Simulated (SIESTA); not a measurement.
# Ti2Pd under changes of volume

One of the cells (15.999 Å³/atom); the others are scaled copies at fixed shape and fractional positions:

```
CELL_PARAMETERS angstrom
-1.54500 1.54500 5.02700
1.54500 -1.54500 5.02700
1.54500 1.54500 -5.02700
ATOMIC_POSITIONS crystal
Pd 0.00000 0.00000 0.00000
Ti 0.66000 0.66000 0.00000
Ti 0.34000 0.34000 0.00000
```

```yaml
Program: SIESTA 5.4.2
Functional: LDA
Potentials_or_basis: PseudoDojo 0.4 standard (LDA files)
Basis: DZP (energy shift 0.003 Ry; two zetas on semicore shells)
Grid_cutoff: 800 Ry
Energy_shift: 0.003 Ry
k_mesh: 12 × 12 × 12
Occupations: fermi-dirac, width 0.05 eV
Spin: no spin polarisation
```

```csv
volume (Å³/atom),energy over the lowest point (meV/atom),pressure (GPa),largest force (eV/Å)
15.039,0.46,2.1,0.809
15.359,0.00,-1.5,0.721
15.679,6.47,-4.8,0.642
15.999,19.18,-7.8,0.575
16.319,37.39,-10.4,0.513
16.639,60.53,-12.7,0.457
16.959,?,?,?
```

Problem. What does the run at 16.959 Å³/atom give?

Solution. Energy over the lowest point 88.12 meV/atom; pressure -14.8 GPa; largest force 0.408 eV/Å.

Worked out: A Birch-Murnaghan fit of order 3 (a polynomial in V^(-2/3)) to the other rows has its minimum at 15.22 Å³/atom with B0 = V·E''(V) = 174 GPa and B' = 4.5 at fixed shape and positions, which overstates the stiffness. It gives 88.06 meV/atom at 16.959 Å³/atom, against the run's 88.12, and -dE/dV = -14.8 GPa, against -14.8.

Energies are extrapolated to zero smearing.

Caveats: the basis of atomic orbitals isn't converged, which shifts pressures, moduli and gaps.

Run times: 7 timed runs behind this (LDA single point; inputs of 3 atoms) needed 3.4 to 4.1 min of wall time each (median 3.6 min), on one thread of Arm Neoverse V2. Launch command of the longest: `siesta Ti2Pd.fdf > Ti2Pd.out 2>&1`. The hosts were shared with other jobs.
